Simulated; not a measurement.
# Mo₃S₄ — 97Mo nuclear quadrupole resonance

Cell: a COD entry whose atoms were relaxed with PBE, the cell held.

```cif
data_structure
_symmetry_space_group_name_H-M 'P 1'
_symmetry_Int_Tables_number 1
_cell_length_a 6.4316
_cell_length_b 6.4316
_cell_length_c 6.4316
_cell_angle_alpha 91.321
_cell_angle_beta 91.321
_cell_angle_gamma 91.321
_cell_volume 265.84
loop_
_atom_site_label
_atom_site_type_symbol
_atom_site_fract_x
_atom_site_fract_y
_atom_site_fract_z
_atom_site_occupancy
Mo1 Mo 0.21197 0.40549 0.55090 1
Mo2 Mo 0.55090 0.21197 0.40549 1
Mo3 Mo 0.40549 0.55090 0.21197 1
Mo4 Mo 0.78803 0.59451 0.44910 1
Mo5 Mo 0.44910 0.78803 0.59451 1
Mo6 Mo 0.59451 0.44910 0.78803 1
S7 S 0.21936 0.21936 0.21936 1
S8 S 0.78064 0.78064 0.78064 1
S9 S 0.38723 0.13173 0.73568 1
S10 S 0.73568 0.38723 0.13173 1
S11 S 0.13173 0.73568 0.38723 1
S12 S 0.61277 0.86827 0.26432 1
S13 S 0.26432 0.61277 0.86827 1
S14 S 0.86827 0.26432 0.61277 1
```

Atom numbers follow the list; atoms alike are taken as one site, whose name carries the number of the first.

Level of theory: DFT, PBE, plane waves and PAW (field gradients read without the response of the frozen cores, which leaves them typically 4 to 6 % off), scalar-relativistic, 420 eV cutoff, Γ-centred 5×5×5 k-points, Fermi–Dirac smearing 0.05 eV.

97Mo: I = 5/2, Q = 255.0 mb (year-2017 value). Static lattice, zero field.

(1) At which frequencies do the 97Mo NQR lines lie?

(2) And for 95Mo (I = 5/2, Q = -22.00 mb) on Mo?

## Answers

(1) For I = 5/2 and η = 0 the lines are 3|C_Q|/20 and twice that; η pulls their ratio below 2.

```json
{"site": "Mo", "atoms": "1, 2, 3, 4, 5, 6", "V_zz (10²¹ V/m²)": "2.22", "C_Q (MHz)": "13.7", "η": "0.49", "line frequencies (MHz)": "2.53, 3.94"}
```

(2) C_Q scales with Q to -1.18 MHz, with lines at 0.218, 0.340 MHz.

The run finds no gap above 0.1 eV (a metal, or nearly one), so the gradients can move by 10 % or more with the k-mesh. Without spin–orbit coupling (the program notes it for Mo) the gradients can shift by some per cent, and by up to a factor of two, as the program warns.

The relaxation (3 steps) took 48 s of wall time (48 s of CPU time) and 0.79 GiB at its peak, on 1 thread of Intel Xeon 6975P-C (Granite Rapids) (x86_64; 16 cores open to the job, memory cap 3.0 GiB, no GPU), a shared host with a load of 0.4 a core.
